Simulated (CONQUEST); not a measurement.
## YHg under changes of volume

One of the cells (24.918 Å³/atom); the others are scaled copies at fixed shape and fractional positions:

```
Hg Y
1.0
     3.68000    0.00000    0.00000
     0.00000    3.68000    0.00000
     0.00000    0.00000    3.68000
Hg Y
1 1
Cartesian
  0.0000 0.0000 0.0000
  1.8400 1.8400 1.8400
```

| Property | Result |
| --- | --- |
| Program | CONQUEST 1.3 |
| Functional | LDA |
| Potentials or basis | PseudoDojo NC LDA, SZP, grid of 36 × 36 × 36 points |
| k mesh | 5 × 5 × 5 |
| Occupations | fermi-dirac, width 0.1 eV |
| Spin | no spin polarisation |

```tsv
volume (Å³/atom)	energy over the lowest point (meV/atom)	pressure (GPa)
23.423	9.28	3.5
23.921	1.68	1.5
24.420	0.00	-0.1
24.918	4.50	-2.2
25.416	13.93	-3.6
25.915	?	?
26.413	39.14	-5.0
```

What does the run at 25.915 Å³/atom give?

Energy over the lowest point 25.37 meV/atom; pressure -3.9 GPa.

Worked out: A Birch-Murnaghan fit of order 3 (a polynomial in V^(-2/3)) to the other rows has its minimum at 24.25 Å³/atom with B0 = V·E''(V) = 95 GPa (rough, since the energies scatter). It gives 25.38 meV/atom at 25.915 Å³/atom, against the run's 25.37, and -dE/dV = -4.2 GPa, against -3.9.

Energies are extrapolated to zero smearing.

Caveats: the atomic basis is small; the basis of atomic orbitals isn't converged, which shifts pressures, moduli and gaps.

Run times: 7 timed runs behind this (LDA equation of state) needed 14 to 18 s of wall time each (median 17 s), on one thread of Intel Xeon 6975P-C (Granite Rapids). Launch command: `Conquest`. The hosts were shared with other jobs.
